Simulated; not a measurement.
Input and command of a calculation (plane waves; scalar-relativistic PAW potentials unless the input names others):

```yaml
crystal:
  lattice:
    - [0.0, 4.4477618534, 4.4477618534]
    - [4.4477618534, 0.0, 4.4477618534]
    - [4.4477618534, 4.4477618534, 0.0]
  atoms:
    - { symbol: Cs, position: [0.75, 0.75, 0.75] }
    - { symbol: Cs, position: [0.25, 0.25, 0.25] }
    - { symbol: Cs, position: [0.5, 0.5, 0.5] }
    - { symbol: Sb, position: [0.0, 0.0, 0.0] }
basis:
  ecutwfc: 420
  ecutrho_ratio: 1
kpoints:
  mp_grid: { grid: [8, 8, 8] }
hamiltonian:
  xc: pbe
scf:
  occupations: { method: gaussian, width: 0.05 }
  max_iter: 80
output:
  forces: true
  eigenvalues: true
  stress: true
```

```bash
dft run input.yaml --threads 1 --pin off --max-ram 1331MiB --backend cpu --events-out ev --progress --plain --runs-dir out
```

Abridged log:
```
Pseudopotentials: kind: paw
Pseudopotential: Cs, paw, valence charge 9, recommended cutoff 420 eV (normal)
Pseudopotential: Sb, paw, valence charge 15, recommended cutoff 420 eV (normal)
Functional definition: PBE
Crystal: 4 atoms, lattice volume = 175.976 Å³
Basis set: ecut = 420 eV, 3479 PW (Γ), exchange–correlation on 64×64×64 points (8 copies of the dense FFT grid, shifted against one another)
Bands: 26, of which v1, the nominal top of the filled ones, is band 21 counted from 1 (20 counted from 0)
Symmetry: 48 space group operations
Space group: Fm-3m (ITA 225), of the structure as read, at distance tolerance 5.6e-5 Å
k-points: 29 of 512
Initial density: superposition of atomic densities (neutral atoms: chi_scale 0, normalization atom), corrected by the library's trained network
Initial wavefunctions: pseudopotential atomic-orbital guess
Functional: x = pbe(κ = 0.804, μ = 0.21951497), c = pbe(β = 0.06672455)
SCF iter   1: F=—  HF=-23498.192435 eV  |F-HF|=—  |Δ(HF+E_count)|=         —  Δρ=1.54e-3  dr2=8.00e-3  ethr=1.77e-3  ⟨swp⟩=10.6  Hψ=4225  notcnv=0
SCF iter   2: F=—  HF=-23498.192451 eV  |F-HF|=—  |Δ(HF+E_count)|=   1.55e-5  Δρ=8.45e-4  dr2=2.20e-3  ethr=1.91e-5  ⟨swp⟩=2.0  Hψ=1441  notcnv=0  defer=12
SCF iter   3: F=—  HF=-23498.192343 eV  |F-HF|=—  |Δ(HF+E_count)|=   1.08e-4  Δρ=2.11e-4  dr2=2.08e-4  ethr=5.24e-6  ⟨swp⟩=2.0  Hψ=1235  notcnv=0  defer=16
SCF iter   4: F=—  HF=-23498.192323 eV  |F-HF|=—  |Δ(HF+E_count)|=   2.06e-5  Δρ=6.71e-5  dr2=1.20e-5  ethr=4.96e-7  ⟨swp⟩=2.0  Hψ=841  notcnv=0  defer=16
SCF iter   5: F=—  HF=-23498.192361 eV  |F-HF|=—  |Δ(HF+E_count)|=   3.81e-5  Δρ=2.68e-5  dr2=1.35e-6  ethr=2.86e-8  ⟨swp⟩=2.0  Hψ=1334  notcnv=0  defer=16
SCF iter   6: F=—  HF=-23498.192362 eV  |F-HF|=—  |Δ(HF+E_count)|=   1.05e-6  Δρ=9.19e-6  dr2=2.68e-7  ethr=3.21e-9  ⟨swp⟩=2.0  Hψ=1334  notcnv=0  defer=16
SCF iter   7: F=-23498.192362 eV  HF=-23498.192362 eV  |F-HF|=1.53e-8  |Δ(HF+E_count)|=   5.75e-8  Δρ=2.92e-6  dr2=2.81e-8  ethr=2.38e-10  ⟨swp⟩=10.6  Hψ=3690  notcnv=0
SCF 1 converged in 7 iterations: F = -23498.192362 eV  dr2 = 2.81e-8
SCF converged after 7 iterations
Free energy (F): -23498.192362 eV
Harris-Foulkes:  -23498.192362 eV  (|F-HF|=1.53e-8)
Internal energy: -23498.192362 eV  (E = F + TS)
E sigma→0 (E₀):  -23498.192362 eV
Fermi energy:    7.596080 eV
--- Forces (eV/Å), atoms counted from 1 ---
  atom   1  Cs     0.00000000     0.00000000     0.00000000
  atom   2  Cs     0.00000000     0.00000000     0.00000000
  atom   3  Cs     0.00000000     0.00000000     0.00000000
  atom   4  Sb     0.00000000     0.00000000     0.00000000
--- Stress (GPa, compression-positive) ---
        2.500126       0.000000       0.000000
        0.000000       2.500126       0.000000
        0.000000       0.000000       2.500126
  P = ⅓ Tr σ = 2.5001 GPa (25.001 kbar)
```

**Question.** What is wrong with this input?

**Answer.** The fault is a density cutoff too low for products of the waves, which reach up to 4 times the waves' cutoff (basis.ecutrho_ratio: not typed → 1, the first being the value of the sound run). Setting it back cures it. The log, from which this was withheld above, says: «Warning: basis.ecutrho_ratio = 1 (ecutrho = 420 eV) is below the records' recommended 1680 eV» «settings of this run that can trade accuracy for cost: basis.ecutrho_ratio < 4. Do not mix this run's numbers with those of runs without the same settings; the input reference describes each key» The run converged all the same, with an energy at zero smearing 47.24 meV/atom below the reference's, pressure 2.50 GPa, largest force 0.000 eV/Å, gap on the mesh 1.03 eV, so convergence alone doesn't show that an input is right. A reference run from the same start on usual settings converged with pressure 1.96 GPa, largest force 0.000 eV/Å, gap on the mesh 1.02 eV.

Time and hardware: of two timed runs behind this (inputs of 4 atoms), the shorter took 18 s of wall time and the longer 23 s, on one thread (processor not recorded). Of these: PBE single point, 18 s. The program was a development build.
